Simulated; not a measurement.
## MnBr2: the effect of functional

MnBr2:

```
CELL_PARAMETERS angstrom
3.79436 0.00000 0.00000
-1.89718 3.28601 0.00000
0.00000 0.00000 6.14846
ATOMIC_POSITIONS crystal
Br 0.66667 0.33333 0.75000
Br 0.33333 0.66667 0.25000
Mn 0.00000 0.00000 0.00000
```

The cell isn't the ideal one: volume scaled by 0.98.

Alike in all runs:

```yaml
Program: an electronic-structure code
Task: single point
Potentials_or_basis: built-in PAW
k_mesh: 8 × 8 × 5
Occupations: fermi-dirac, width 0.05 eV
Spin: collinear spin, ferromagnetic start
Starting_moments: "[0.0, 0.0, 4.0] μB"
```

```tsv
functional	cutoff	gap on the mesh (eV)	pressure (GPa)	largest force (eV/Å)
LDA	420 eV (not typed: the program's choice for these potentials)	1.03	-2.7	0.44
PBEsol	420 eV (not typed: the program's choice for these potentials)	?	?	?
r2SCAN	500 eV (not typed: the program's choice for these potentials)	2.44	1.6	0.12
```

Question: What does the run with functional PBEsol give?

Answer: gap on the mesh 1.28 eV; pressure -0.5 GPa; largest force 0.29 eV/Å.

Caveats: odd divisions of the mesh miss points on the zone boundary, where band edges often lie, so the gap on the mesh can be too wide; the cell's inner coordinates are idealised or old, which leaves forces on the atoms; the PAW data sets come from PBE, with cores solved anew for the run's functional, which leaves a small shift of forces and pressure; this functional lacks dispersion, which binds the layers, so the pressure and a relaxed spacing across them are unreliable (some runs); the magnetic or orbital state may not be the lowest (some runs).

A k mesh can miss the band edges.

Wall-clock times with 3 atoms in the input: r2SCAN single point, 5.7 s on 2 threads of AMD EPYC 9R45 (Zen 5); PBEsol single point, 7.6 s on 2 threads of AMD EPYC 7R43 (Zen 3); LDA single point, 9.2 s on 2 threads of AMD EPYC 7R43 (Zen 3). Launch command: `dft run input.yaml --threads 2 --pin off --max-ram 5632MiB --backend cpu --events-out ev --progress --plain --runs-dir out`. Each time covers all that its run computed. The hosts were shared, and the program was a development build.
